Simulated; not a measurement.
## How much do the gradients of Si₃N₄ depend on the method?

Cell: an entry of the Crystallography Open Database (COD), its atoms then relaxed with PBE in this cell.

Space group P31c (No. 159); a = 7.7523, c = 5.6198 Å, γ = 120.00°.

| site | Wyckoff | site symmetry | x | y | z |
| --- | --- | --- | --- | --- | --- |
| Si1 | 6c | 1 | 0.0823 | 0.5118 | 0.6863 |
| Si7 | 6c | 1 | 0.2536 | 0.1677 | 0.4799 |
| N13 | 2a | 3.. | 0.0000 | 0.0000 | 0.4810 |
| N15 | 2b | 3.. | 0.3333 | 0.6667 | 0.6273 |
| N17 | 6c | 1 | 0.6559 | 0.6102 | 0.4592 |
| N23 | 6c | 1 | 0.3164 | 0.3186 | 0.7270 |

One atom of each set is listed.

First run. The numbers come from a DFT calculation (PBE, plane waves and PAW, scalar-relativistic, 420 eV cutoff, Γ-centred 4×4×5 k-points, Fermi–Dirac smearing 0.02 eV).

```json
{"site": "Si1", "V_zz (10²¹ V/m²)": "1.56", "η": "0.95"}
{"site": "Si7", "V_zz (10²¹ V/m²)": "0.88", "η": "0.72"}
{"site": "N13", "V_zz (10²¹ V/m²)": "-5.48", "η": "0.00"}
{"site": "N15", "V_zz (10²¹ V/m²)": "-3.78", "η": "0.00"}
{"site": "N17", "V_zz (10²¹ V/m²)": "-4.52", "η": "0.12"}
{"site": "N23", "V_zz (10²¹ V/m²)": "-4.36", "η": "0.11"}
```

Second run. The same atoms and settings, except that the functional is r2SCAN and the cutoff is 500 eV.

Question: Given the first result, estimate the second.

Answer: 

| site | V_zz | η | change of V_zz |
| --- | --- | --- | --- |
| Si1 | 1.59 | 0.95 | +0.03 |
| Si7 | 0.89 | 0.76 | +0.01 |
| N13 | -5.59 | 0.00 | -0.11 |
| N15 | -3.72 | 0.00 | +0.06 |
| N17 | -4.49 | 0.13 | +0.03 |
| N23 | -4.40 | 0.11 | -0.04 |

The largest change of V_zz is on N13, from -5.48 to -5.59. In per cent, |V_zz| changes by +1 to +2 on Si, -2 to +2 on N (all sites that start above 0.5).

For the first run: At this cell the PBE pressure is 5 GPa, so with PBE the cell would grow if it were relaxed.

Of two timed runs behind this (inputs of 28 atoms), the shorter took 2 min of wall time and the longer 2.3 min, on one thread of Arm Neoverse V2. Launch command: `dft run input.yaml --threads 1 --pin off --max-ram 2560MiB --backend cpu --events-out ev --progress --plain --runs-dir out`. The hosts were shared with other jobs. The program was a development build.
